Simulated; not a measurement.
Structure: a 6-atom cell of FeSe2 (Pnnm) from a materials database, at its r2SCAN minimum. It is orthorhombic, Pnnm (No. 58); conventional cell a = 4.783 Å, b = 5.759 Å, c = 3.583 Å, 16.45 Å³ an atom. Around Fe lie 6 Se at 2.36–2.38 Å; around Se lie 3 Fe at 2.36–2.38 Å and 1 Se at 2.53 Å.

```cif
data_structure
_symmetry_space_group_name_H-M 'P 1'
_symmetry_Int_Tables_number 1
_cell_length_a 4.7826
_cell_length_b 5.7593
_cell_length_c 3.5829
_cell_angle_alpha 90.000
_cell_angle_beta 90.000
_cell_angle_gamma 90.000
_cell_volume 98.69
loop_
_atom_site_label
_atom_site_type_symbol
_atom_site_fract_x
_atom_site_fract_y
_atom_site_fract_z
_atom_site_occupancy
Fe1 Fe 0.00000 0.00000 0.00000 1
Fe2 Fe 0.50000 0.50000 0.50000 1
Se1 Se 0.21340 0.36973 0.00000 1
Se2 Se 0.78660 0.63027 0.00000 1
Se3 Se 0.71340 0.13027 0.50000 1
Se4 Se 0.28660 0.86973 0.50000 1
```

The questions ask for values computed with an electronic-structure code on this geometry. Non-magnetic throughout; all numbers are computed.

Given (6×4×8 mesh): The LDA gap is indirect, 0.21 eV (Γ–X (0.74 of the way from Γ) to T), below the direct gap of 0.71 eV at Y–T (0.75 of the way from Y).

(1) How does the gap change from LDA to PBE (6×4×8)?

(2) What does PBE+SOC give for the gap (6×4×8 mesh)?

(3) What does r2SCAN give for the gap (6×4×8 mesh)?

(4) How does the gap change from LDA to HSE06 (4×4×4)?

(5) What fraction of exact exchange does the dielectric-dependent hybrid take (1/ε∞ of PBE, averaged over directions)?

(6) What do these levels agree on?

## Answers

(1) With PBE the valence top lies at Γ–X (0.70 of the way from Γ) and the conduction bottom at T, 0.35 eV higher; the smallest vertical gap, at Y–T (0.75 of the way from Y), is 0.86 eV. The gap differs by +0.14 eV from LDA's.

(2) PBE+SOC gives an indirect gap of 0.32 eV, from Γ–X (0.74 of the way from Γ) to T; the least direct gap is 0.83 eV at Y–T (0.75 of the way from Y). Spin-orbit coupling itself accounts for -0.03 eV. The gap differs by +0.11 eV from LDA's.

(3) r2SCAN gives an indirect gap of 0.79 eV, from Γ–X (0.74 of the way from Γ) to T; the least direct gap is 1.37 eV at k = (1/3, 1/4, 1/4). The gap differs by +0.58 eV from LDA's.

(4) The HSE06 gap is indirect, 1.69 eV (Γ–X (0.74 of the way from Γ) to Y), below the direct gap of 2.21 eV at Γ–X (0.74 of the way from Γ). The gap differs by +1.48 eV from LDA's.

(5) 0.041.

(6) r2SCAN covers 33 % of the step from PBE to HSE06. For gaps to 0.1 eV, spin-orbit coupling (up to 0.03 eV here) can be left out. All these functionals give a gap of the same kind, indirect.

Only the levels marked +SOC include spin-orbit coupling.

Where an edge lies off the special points, it is a point of the mesh or the k point where a search put PBE's edge or least direct gap, reused for the other functionals, whose own edges may lie a little apart; PBE's own value is read along its path and can be a few hundredths of an eV high.

Coordinates of k points refer to the reciprocal vectors of the primitive cell of the runs.

The meshes of the hybrids are coarse, so their gaps aren't converged to the digits shown.

Cost: 11 timed runs behind this (inputs of 6 atoms) needed 7 s to 3.8 min of wall time each (median 64 s), on 2 threads of AMD EPYC 7R13 (Zen 3), plus one NVIDIA H100 GPU for 5 of the runs. For example: LDA single point, 7 s on 2 threads; PBE band structure, 11 s on 2 threads; r2SCAN single point, 17 s on 2 threads; PBE relaxation, 25 s on 2 threads; r2SCAN relaxation, 54 s on 2 threads; HSE06 single point, 1.9 min on one NVIDIA H100 GPU, with 2 threads. The times give a sense of scale, and aren't a controlled comparison. The hosts were shared, and the program was a development build.
